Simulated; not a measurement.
Input and command of a calculation (plane waves; scalar-relativistic PAW potentials unless the input names others):

```yaml
crystal:
  lattice:
    - [2.074, -5.74, 0.025925]
    - [2.074, 5.74, 0.025925]
    - [0.0522125, 0.0, 4.177]
  atoms:
    - { symbol: Sn, position: [0.88, 0.12, 0.25] }
    - { symbol: Sn, position: [0.12, 0.88, 0.75] }
    - { symbol: S, position: [0.651, 0.349, 0.25] }
    - { symbol: S, position: [0.349, 0.651, 0.75] }
basis:
  ecutwfc: 420
kpoints:
  mp_grid: { grid: [8, 8, 8] }
hamiltonian:
  xc: pbesol
scf:
  occupations: { method: methfessel_paxton, width: 2.0 }
  max_iter: 75
output:
  forces: true
  eigenvalues: true
  stress: true
```

```bash
dft run input.yaml --threads 1 --pin off --max-ram 2560MiB --backend cpu --events-out ev --progress --plain --runs-dir out
```

Abridged log:
```
band count auto-derived: 34 (N_el = 40.0; filled up to band 20; 24 by the electrons, moments and atoms)
Pseudopotentials: kind: paw
Pseudopotential: Sn, paw, valence charge 14, recommended cutoff 420 eV (normal)
Pseudopotential: S, paw, valence charge 6, recommended cutoff 420 eV (normal)
Functional definition: PBEsol
Crystal: 4 atoms, lattice volume = 99.437 Å³
Basis set: ecut = 420 eV, 1941 PW (Γ), exchange–correlation on 90×90×60 points (8 copies of the dense FFT grid, shifted against one another)
Bands: 34, of which v1, the nominal top of the filled ones, is band 20 counted from 1 (19 counted from 0)
Symmetry: 4 space group operations
Space group: C2/c (ITA 15), of the structure as read, at distance tolerance 4.6e-5 Å
k-points: 150 of 512
Initial density: superposition of atomic densities (neutral atoms: chi_scale 0, normalization atom), corrected by the library's trained network
Initial wavefunctions: pseudopotential atomic-orbital guess
Functional: x = pbesol(κ = 0.804, μ = 0.12345679), c = pbesol(β = 0.046)
SCF iter   1: F=—  HF=-13670.589251 eV  |F-HF|=—  |Δ(HF+E_count)|=         —  Δρ=5.96e-3  dr2=6.46e-2  ethr=1.77e-3  ⟨swp⟩=8.1  Hψ=25998  notcnv=0
SCF iter   2: F=—  HF=-13670.573702 eV  |F-HF|=—  |Δ(HF+E_count)|=   1.55e-2  S|Δr|=    0.00e0  Δρ=2.60e-3  dr2=1.08e-2  ethr=1.62e-4  ⟨swp⟩=1.0  Hψ=6300  notcnv=0
SCF iter   3: F=—  HF=-13670.571127 eV  |F-HF|=—  |Δ(HF+E_count)|=   2.57e-3  S|Δr|=    0.00e0  Δρ=7.49e-4  dr2=5.14e-4  ethr=2.70e-5  ⟨swp⟩=2.7  Hψ=8243  notcnv=0
SCF iter   4: F=—  HF=-13670.571127 eV  |F-HF|=—  |Δ(HF+E_count)|=   5.99e-7  S|Δr|=    0.00e0  Δρ=3.04e-4  dr2=1.35e-4  ethr=1.28e-6  ⟨swp⟩=2.0  Hψ=8047  notcnv=0
SCF iter   5: F=—  HF=-13670.571152 eV  |F-HF|=—  |Δ(HF+E_count)|=   2.49e-5  S|Δr|=    0.00e0  Δρ=7.87e-5  dr2=1.29e-5  ethr=3.38e-7  ⟨swp⟩=1.9  Hψ=6225  notcnv=0
SCF iter   6: F=—  HF=-13670.571124 eV  |F-HF|=—  |Δ(HF+E_count)|=   2.77e-5  S|Δr|=    0.00e0  Δρ=1.77e-5  dr2=7.58e-7  ethr=3.22e-8  ⟨swp⟩=3.0  Hψ=9087  notcnv=0
SCF iter   7: F=—  HF=-13670.571124 eV  |F-HF|=—  |Δ(HF+E_count)|=   5.83e-8  S|Δr|=    0.00e0  Δρ=6.77e-6  dr2=1.11e-7  ethr=2.50e-10  ⟨swp⟩=7.3  Hψ=21528  notcnv=0
SCF iter   8: F=-13670.571124 eV  HF=-13670.571124 eV  |F-HF|=6.91e-9  |Δ(HF+E_count)|=   8.71e-9  S|Δr|=    0.00e0  Δρ=2.69e-6  dr2=1.16e-8  ethr=2.50e-10  ⟨swp⟩=4.1  Hψ=14202  notcnv=0
SCF 1 converged in 8 iterations: F = -13670.571124 eV  dr2 = 1.16e-8
SCF converged after 8 iterations
Stability not checked: this state was not tested for a lower state beside it, because cold or Methfessel-Paxton smearing, or corrected tetrahedra, fill the levels in a way that the test cannot read (fill_not_monotonic; see scf.lower_state_search)
Free energy (F): -13670.571124 eV
Harris-Foulkes:  -13670.571124 eV  (|F-HF|=6.91e-9)
Internal energy: -13671.635015 eV  (E = F + TS)
E sigma→0 (E₀):  -13670.837097 eV
Entropy (-TS):   1.063891 eV (265.973 meV/atom)
Fermi energy:    8.088580 eV
Step filling:    the computed levels leave a gap of 0.6928 eV = 0.3 smearing widths at the electron count; against every level under it full and every level over it empty, smearing changes F+E_penalty+E_count by +550.249 meV and its σ→0 estimate by +284.276 meV
--- Forces (eV/Å), atoms counted from 1 ---
  atom   1  Sn     0.00000000     0.54011744     0.00000000
  atom   2  Sn     0.00000000    -0.54011744     0.00000000
  atom   3  S      0.00000000    -0.00685007     0.00000000
  atom   4  S      0.00000000     0.00685007     0.00000000
--- Stress (GPa, compression-positive) ---
       -6.510239       0.000000      -0.733696
        0.000000      -3.506880       0.000000
       -0.733696       0.000000      -6.755472
  P = ⅓ Tr σ = -5.5909 GPa (-55.909 kbar)
```

**Question.** What should be changed?

**Answer.** The fault is a smearing of electronvolts (scf.occupations: {"method": "gaussian", "width": 0.05} → {"method": "methfessel_paxton", "width": 2.0}, the first being the value of the sound run). Setting it back cures it. The run converged all the same, with an energy at zero smearing 70.88 meV/atom above the reference's, pressure -5.59 GPa, largest force 0.540 eV/Å, gap on the mesh 0.69 eV, so convergence alone doesn't show that an input is right. A reference run from the same start on usual settings converged with pressure -4.25 GPa, largest force 0.483 eV/Å, gap on the mesh 0.68 eV.

Time: 60 s on 1 thread of Intel(R) Xeon(R) Processor @ 2.50GHz (Skylake/Cascade Lake), on a shared host, peak memory 0.65 GiB.